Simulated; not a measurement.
Crystal: MgS.

```
S Mg
1.0
     0.00000    2.83312    2.83312
     2.83312    0.00000    2.83312
     2.83312    2.83312    0.00000
S Mg
1 1
Direct
  0.25000 0.25000 0.25000
  0.00000 0.00000 0.00000
```

The cell comes from a database or a generator and needn't be the stable form of this composition.

Base run:

| Item | Value |
| --- | --- |
| Program | unnamed code |
| Functional | PBEsol |
| Potentials or basis | all-electron LAPW, scalar-relativistic |
| Cutoff | 208 eV (chosen from the basis error) |
| Basis error allowed | 0.001 eV/atom |
| k mesh | 8 × 8 × 8 |
| Occupations | fermi-dirac, width 0.05 eV |
| Spin | no spin polarisation |

Its results: band gap on the k mesh 3.28 eV, direct; pressure -0.5 GPa.

Q: The run is repeated on the same cell with these changes: functional from PBEsol to r2SCAN. What comes out?

A: Band gap on the k mesh 4.13 eV, direct; pressure -0.1 GPa.

r2SCAN gives the wider gap, since meta-GGAs in the generalised Kohn-Sham scheme recover part of the derivative discontinuity.

Wall times with 2 atoms in the input: PBEsol band structure, 8.5 s; r2SCAN band structure, 9.9 s. They ran on one thread of Arm Neoverse V1. Each time covers all that its run computed. The hosts were shared with other jobs. The program was a development build.
